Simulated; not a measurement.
## Relaxing Rb₂ZrF₆

Level of theory: DFT r2SCAN, scalar-relativistic, plane waves, PAW. Cutoff 500 eV, Γ-centred k mesh, Gaussian smearing, no spin polarisation in the final step.

The start is a database structure of Rb₂ZrF₆, space group P-3m1 (No. 164).

```
Rb Zr F
1.0
     6.16000    0.00000    0.00000
    -3.08000    5.33472    0.00000
     0.00000    0.00000    4.82000
Rb Zr F
2 1 6
Direct
  0.33333 0.66667 0.69100
  0.66667 0.33333 0.30900
  0.00000 0.00000 0.00000
  0.16700 0.83300 0.20600
  0.16700 0.33400 0.20600
  0.66600 0.83300 0.20600
  0.83300 0.16700 0.79400
  0.33400 0.16700 0.79400
  0.83300 0.66600 0.79400
```

Steps on the 3×3×4 mesh (9 atoms). 4 of 4 steps are shown, and the free energy counts from the last. Trial steps that were taken back and renewals of the plane-wave basis can be among the rows.

```json
{"step": "1", "ΔF (meV/atom)": "31.3", "V (Å³/atom)": "17.60", "P (GPa)": "-1.93", "largest force component (eV/Å)": "0.629"}
{"step": "2", "ΔF (meV/atom)": "4.0", "V (Å³/atom)": "17.25", "P (GPa)": "-0.57", "largest force component (eV/Å)": "0.243"}
{"step": "3", "ΔF (meV/atom)": "-0.3", "V (Å³/atom)": "17.20", "P (GPa)": "-0.03", "largest force component (eV/Å)": "0.034"}
{"step": "4", "ΔF (meV/atom)": "0.0", "V (Å³/atom)": "17.20", "P (GPa)": "-0.02", "largest force component (eV/Å)": "0.034"}
```

A final relaxation ran on a 6×6×6 mesh. The relaxed crystal, P-3m1 (No. 164):

```cif
data_structure
_symmetry_space_group_name_H-M 'P-3m1'
_symmetry_Int_Tables_number 164
_cell_length_a 6.1269
_cell_length_b 6.1269
_cell_length_c 4.7665
_cell_angle_alpha 90.000
_cell_angle_beta 90.000
_cell_angle_gamma 120.000
_cell_volume 154.95
loop_
_atom_site_label
_atom_site_type_symbol
_atom_site_symmetry_multiplicity
_atom_site_Wyckoff_symbol
_atom_site_fract_x
_atom_site_fract_y
_atom_site_fract_z
_atom_site_occupancy
Rb1 Rb 2 d 0.33333 0.66667 0.69793 1
Zr1 Zr 1 a 0.00000 0.00000 0.00000 1
F1 F 6 i 0.15921 0.84079 0.23066 1
```

For Rb₂ZrF₆, the volume per atom is 17.22 Å³ and the density is 4.03 g/cm³. The energy over the elements is -3.678 eV/atom and the gap on the 6×6×6 mesh is 7.61 eV.

Formation energies are uncorrected and refer to the elements' standard structures at the same level (F₂ as a molecule).

The final run used a 6×6×6 mesh on its 9-atom cell and 0.02 eV smearing.

A structure relaxed within its symmetry needn't be a true minimum.

Cost: 3 runs of about 3.1 core-minutes in all, on Arm Neoverse V1 (shared hosts).